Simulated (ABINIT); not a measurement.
TaN: equation of state with RPBE

TaN:

```
CELL_PARAMETERS angstrom
0.00000 2.21132 2.21132
2.21132 0.00000 2.21132
2.21132 2.21132 0.00000
ATOMIC_POSITIONS crystal
Ta 0.50000 0.50000 0.50000
N 0.00000 0.00000 0.00000
```

The cell comes from a database or a generator and needn't be the stable form of this composition.

```json
{
  "Program": "ABINIT 10.8.3 (patched build)",
  "Task": "equation of state",
  "Functional": "RPBE",
  "Potentials or basis": "JTH PAW PBE v2.0",
  "Cutoff": "680 eV",
  "k mesh": "10 × 10 × 10",
  "Occupations": "fermi-dirac, width 0.05 eV",
  "Spin": "no spin polarisation"
}
```

```yaml
Equilibrium_volume: 10.92 Å³/atom
Bulk_modulus: 317 GPa
Pressure_derivative_of_the_bulk_modulus: 4.5
```

Energy against volume, from the lowest point:
| volume (Å³/atom) | energy (meV/atom) |
| --- | --- |
| 10.164 | 57.75 |
| 10.381 | 27.78 |
| 10.597 | 8.86 |
| 10.813 | 0.00 |
| 11.030 | 0.06 |
| 11.246 | 8.10 |
| 11.462 | 23.38 |

It took 2.5 min on 1 thread of Arm Neoverse V1, with other jobs on the host, peak memory 0.15 GiB.

Caveat: the cutoff is too short for stress, so the log's stress isn't used; pressures at fixed basis lie under the slope of the energies; the PAW data sets were made with another functional, which shifts forces and pressure a little. The run has no spin-orbit coupling, so splittings on Ta are missing.
